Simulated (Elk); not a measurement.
# One run on SmO (Fm-3m): spin–orbit coupling with moments along z; Kerr spectrum broadened by 0.2 eV

Theory: Elk, DFT, PBE, all-electron APW+lo, Dirac cores, scalar-relativistic bands with second-variational spin-orbit coupling.

Command: `OMP_NUM_THREADS=2 elk`

```
tasks
  0
  15

xctype
  20

rgkmax
  7.5

gmaxvr
  14.0

lmaxapw
  9

lmaxo
  7

lmaxi
  2

nrmtscf
  1.5

nempty
  14

epspot
  1e-06

epsengy
  1e-05

maxscl
  160

lradstp
  4

swidth
  0.0029399

reducebf
  0.5

spinpol
  .true.

cmagz
  .true.

spinorb
  .true.

sppath
  './'

avec
  0.00000000000 4.75455092956 4.75455092956
  4.75455092956 0.00000000000 4.75455092956
  4.75455092956 4.75455092956 0.00000000000

atoms
  2
  'Sm.in'
  1
  0.000000000000 0.000000000000 0.000000000000   0.00000 0.00000 -0.50000
  'O.in'
  1
  0.500000000000 0.500000000000 0.500000000000   0.00000 0.00000 0.00000

ngridk
  12 12 12

wplot
  90 100 1
  0 0.33
```

Muffin-tin radii in the species files: Sm 2.66, O 1.71 bohr. Elk works in atomic units; in this build a moment starts against its seed field.

Run 2 in the same folder changes elk.in so:

```diff
 tasks
-  0
+  1
   15
+  120
 
 epspot
-  1e-06
+  0.0001
 
 epsengy
-  1e-05
+  0.001
 
 maxscl
-  160
+  25
 
 ngridk
-  12 12 12
+  17 17 17
```

Run 3 in the same folder changes elk.in so:

```diff
 tasks
-  1
-  15
-  120
+  122
 
 swidth
-  0.0029399
+  0.00735
 
 spinorb
+  .true.
+
+intraband
   .true.
```

LSJ.OUT:

```
Expectation values are computed only over the muffin-tin

Species : 1 (Sm)
 atom : 1
  L :  -0.1587534995E-16  0.2876180401E-17  -1.394325570    
  S :   0.1116267861E-18 -0.3044467175E-16   2.830769273    
  J :  -0.1576372317E-16 -0.2756849135E-16   1.436443703    

Species : 2 (O)
 atom : 1
  L :   0.7718090097E-18 -0.9982459663E-18  0.5222589981E-02
  S :  -0.3309098377E-20  0.5578416467E-18 -0.5113175151E-01
  J :   0.7684999113E-18 -0.4404043196E-18 -0.4590916153E-01
```

PLASMA_11.OUT:

```
  0.8687885758E-01 : plasma frequency
```

INFO.OUT of the last self-consistent run:

```
┌─────────────────────────┐
│ Elk code version 11.2.3 │
└─────────────────────────┘

All units are atomic (Hartree, Bohr, etc.)

┌──────────────────────────────────────────┐
│ Ground-state run resuming from STATE.OUT │
└──────────────────────────────────────────┘

Lattice vectors :
   0.000000000       4.754550930       4.754550930
   4.754550930       0.000000000       4.754550930
   4.754550930       4.754550930       0.000000000

Reciprocal lattice vectors :
 -0.6607548642      0.6607548642      0.6607548642
  0.6607548642     -0.6607548642      0.6607548642
  0.6607548642      0.6607548642     -0.6607548642

Unit cell volume      :    214.9604225
Brillouin zone volume :    1.153934341

Muffin-tin inner radius fraction :   0.1000000000E-01

Nuclei treated as point charges

Species : 1 (Sm)
 parameters loaded from : Sm.in
 name : samarium
 nuclear charge    :   -62.00000000
 electronic charge :    62.00000000
 atomic mass :    274089.5128
 muffin-tin radius :    2.660000000
 number of radial points in muffin-tin :   1049
 inner part over the whole radius :   0.9884822034E-02
 number on inner part of muffin-tin    :    757
 approximate nuclear radius :   0.9496109131E-04
 number of mesh points to nuclear radius :    401
 atomic positions (lattice), magnetic fields (Cartesian) :
  1 :   0.00000000  0.00000000  0.00000000    0.00000000  0.00000000  0.00000000

Species : 2 (O)
 parameters loaded from : O.in
 name : oxygen
 nuclear charge    :   -8.000000000
 electronic charge :    8.000000000
 atomic mass :    29165.12205
 muffin-tin radius :    1.710000000
 number of radial points in muffin-tin :    449
 inner part over the whole radius :   0.8915060653E-02
 number on inner part of muffin-tin    :    309
 approximate nuclear radius :   0.5115538663E-04
 number of mesh points to nuclear radius :    140
 atomic positions (lattice), magnetic fields (Cartesian) :
  1 :   0.50000000  0.50000000  0.50000000    0.00000000  0.00000000  0.00000000

Total number of atoms per unit cell :    2
Total muffin-tin volume :    99.78245743
 ratio of muffin-tin to unit cell volume :   0.4641899018

Spin treatment :
 spin-polarised
 spin-orbit coupling
 global magnetic field (Cartesian) :    0.000000000       0.000000000       0.000000000
 collinear magnetisation in z-direction

Number of Bravais lattice symmetries :   48
Number of crystal symmetries         :    8
Crystal has inversion symmetry
Real symmetric eigensolver will be used

k-point grid :     17    17    17
k-point offset :    0.000000000       0.000000000       0.000000000
k-point set is reduced with full crystal symmetry group
Total number of k-points :      657

Muffin-tin radius times maximum |G+k| :    7.500000000
 using average radius
Maximum |G+k| for APW functions       :    3.432494279
Maximum (1/2)|G+k|²                   :    5.891008488
Maximum |G| for potential and density :    14.00000000
Constant for pseudocharge density :    9
 order of it for each species :   16  16
 order of it for pair densities of each species (exact exchange by exxq0 0: 17) :   16   5
Radial integration step length :    4

G-vector grid sizes :     30    30    30
Number of G-vectors :     9841

Maximum angular momentum used for
 APW functions            :    9
 outer part of muffin-tin :    7
 inner part of muffin-tin :    2

Total nuclear charge    :   -70.00000000
Total core charge       :    48.00000000
Total valence charge    :    22.00000000
Total excess charge     :    0.000000000
Total electronic charge :    70.00000000

Effective Wigner radius, rₛ :   0.9016900678

Number of empty states         :     28
Total number of valence states :     80
Total number of core states    :     48

Third-order local-orbitals added for an l without core states : T
Total number of local-orbitals :     42

Exchange-correlation functional :     20     0     0
 Perdew-Burke-Ernzerhof, Phys. Rev. Lett. 77, 3865 (1996)
 gradient requirement :    1
 generalised gradient approximation (GGA)

Smearing type :    3
 Fermi-Dirac
Smearing width :   0.2939900000E-02
Effective electronic temperature (K) :    928.3469954

Mixing type :    3
 Broyden mixing, J. Phys. A: Math. Gen. 17, L317 (1984)

Potential read in from STATE.OUT

┌──────────────────────────────┐
│ Self-consistent loop started │
└──────────────────────────────┘

┌─────────────────┐
│ Loop number : 1 │
└─────────────────┘

Energies :
 Fermi                       :     0.37966729430943
 sum of occupied eigenvalues :     -6456.7520961022
 electron kinetic            :      11389.704447415
 core electron kinetic       :      11215.952041244
 Coulomb                     :     -21654.573086744
 Coulomb potential           :     -17526.059931138
 nuclear-nuclear             :     -998.97215780715
 electron-nuclear            :     -23804.195719008
 Hartree                     :      3148.5947900707
 Madelung                    :     -12891.543121176
 xc potential                :     -319.98835912623
 xc effective B-field        :    -0.40823283654407
 external B-field            :      0.0000000000000
 exchange                    :     -241.52058371803
 correlation                 :     -3.7813871210002
 electron entropic           :    -0.50128993638282E-02
 total energy                :     -10510.175623067
 (external B-field energy excluded from total)

Density of states at Fermi energy :    185.8513662
 (states/Hartree/unit cell)

Estimated indirect band gap :   0.9979757539E-05
 from k-point 439 to k-point 373
Estimated direct band gap   :   0.2682792637E-03
 at k-point 148

Charges :
 core                        :    48.00000000
 valence                     :    22.00000000
 interstitial                :    2.646703690
 muffin-tins (core leakage)
  species : 1 (Sm)
   atom 1                    :    59.93003271     (  0.6283661079E-04)
  species : 2 (O)
   atom 1                    :    7.423263604     ( -0.9178354241E-06)
 total in muffin-tins        :    67.35329631
 total calculated charge     :    69.99893453
 total charge                :    70.00000000
 error                       :   0.1065467598E-02

Moments :
 interstitial                :   0.2919563560
 muffin-tins
  species : 1 (Sm)
   atom 1                    :    5.661458912
  species : 2 (O)
   atom 1                    :  -0.1022705575
 total in muffin-tins        :    5.559188354
 total moment                :    5.851144710

┌─────────────────┐
│ Loop number : 2 │
└─────────────────┘

Energies :
 Fermi                       :     0.37966671054664
 sum of occupied eigenvalues :     -6456.7521514146
 electron kinetic            :      11389.704667796
 core electron kinetic       :      11215.952121106
 Coulomb                     :     -21654.573285866
 Coulomb potential           :     -17526.059647240
 nuclear-nuclear             :     -998.97215780715
 electron-nuclear            :     -23804.196401133
 Hartree                     :      3148.5952730735
 Madelung                    :     -12891.543462247
 xc potential                :     -319.98891918523
 xc effective B-field        :    -0.40823395032963
 external B-field            :      0.0000000000000
 exchange                    :     -241.52059735982
 correlation                 :     -3.7813872265997
 electron entropic           :    -0.50128863759742E-02
 total energy                :     -10510.175615543
 (external B-field energy excluded from total)

Density of states at Fermi energy :    185.8508561
 (states/Hartree/unit cell)

Estimated indirect band gap :   0.9975321088E-05
 from k-point 439 to k-point 373
Estimated direct band gap   :   0.2681999545E-03
 at k-point 148

Charges :
 core                        :    48.00000000
 valence                     :    22.00000000
 interstitial                :    2.646700185
 muffin-tins (core leakage)
  species : 1 (Sm)
   atom 1                    :    59.93003886     (  0.6283652539E-04)
  species : 2 (O)
   atom 1                    :    7.423260956     ( -0.9178349485E-06)
 total in muffin-tins        :    67.35329981
 total calculated charge     :    69.99893453
 total charge                :    70.00000000
 error                       :   0.1065465320E-02

Moments :
 interstitial                :   0.2919549558
 muffin-tins
  species : 1 (Sm)
   atom 1                    :    5.661465935
  species : 2 (O)
   atom 1                    :  -0.1022710325
 total in muffin-tins        :    5.559194902
 total moment                :    5.851149858

RMS change in Kohn-Sham potential (target) :   0.6723727346E-04 (  0.1000000000E-03)
Absolute change in total energy (target)   :   0.7524453395E-05 (  0.1000000000E-02)

Convergence targets achieved

┌─────────────────┐
│ Loop number : 3 │
└─────────────────┘

Energies :
 Fermi                       :     0.37966661551272
 sum of occupied eigenvalues :     -6456.7522048123
 electron kinetic            :      11389.705270603
 core electron kinetic       :      11215.952136790
 Coulomb                     :     -21654.573984666
 Coulomb potential           :     -17526.058655949
 nuclear-nuclear             :     -998.97215780715
 electron-nuclear            :     -23804.198789460
 Hartree                     :      3148.5969626006
 Madelung                    :     -12891.544656692
 xc potential                :     -319.99056623479
 xc effective B-field        :    -0.40823757474332
 external B-field            :      0.0000000000000
 exchange                    :     -241.52064435055
 correlation                 :     -3.7813876516001
 electron entropic           :    -0.50128473919457E-02
 total energy                :     -10510.175758913
 (external B-field energy excluded from total)

Density of states at Fermi energy :    185.8492438
 (states/Hartree/unit cell)

Estimated indirect band gap :   0.9941198011E-05
 from k-point 439 to k-point 373
Estimated direct band gap   :   0.2674081559E-03
 at k-point 148

Charges :
 core                        :    48.00000000
 valence                     :    22.00000000
 interstitial                :    2.646688832
 muffin-tins (core leakage)
  species : 1 (Sm)
   atom 1                    :    59.93006039     (  0.6283622814E-04)
  species : 2 (O)
   atom 1                    :    7.423250782     ( -0.9178353992E-06)
 total in muffin-tins        :    67.35331117
 total calculated charge     :    69.99893455
 total charge                :    70.00000000
 error                       :   0.1065454528E-02

Moments :
 interstitial                :   0.2919481844
 muffin-tins
  species : 1 (Sm)
   atom 1                    :    5.661488704
  species : 2 (O)
   atom 1                    :  -0.1022722180
 total in muffin-tins        :    5.559216486
 total moment                :    5.851164671

┌──────────────────────────────┐
│ Self-consistent loop stopped │
└──────────────────────────────┘

Wrote STATE.OUT
```

Site moments (μB): Sm1 5.66, O2 -0.10. Cell moment 5.85 μB.

Elk makes no search for lower states. An unnamed-code run of the same cell ends with similar spin moments, but no second code checked the orbital moments or the optical spectrum, which moves with the basis, the empty states and the mesh. Without U a semilocal functional puts the f levels too near the Fermi level, which can change moments and the order of magnetic states; site and cell moments are spin moments. With open f shells a run can end in a state that isn't the lowest. Elk adds the coupling by second variation, which makes splittings of heavy p states low. The state reached may lie above the lowest one, so it isn't offered as the ground state. These are results for the start and cell typed. The real compound can order otherwise, in a larger cell, or not at all, since semilocal functionals at zero temperature often overstate magnetism.

It took 8 min on 2 threads of Arm Neoverse V1, on a shared host, peak memory 0.47 GiB.
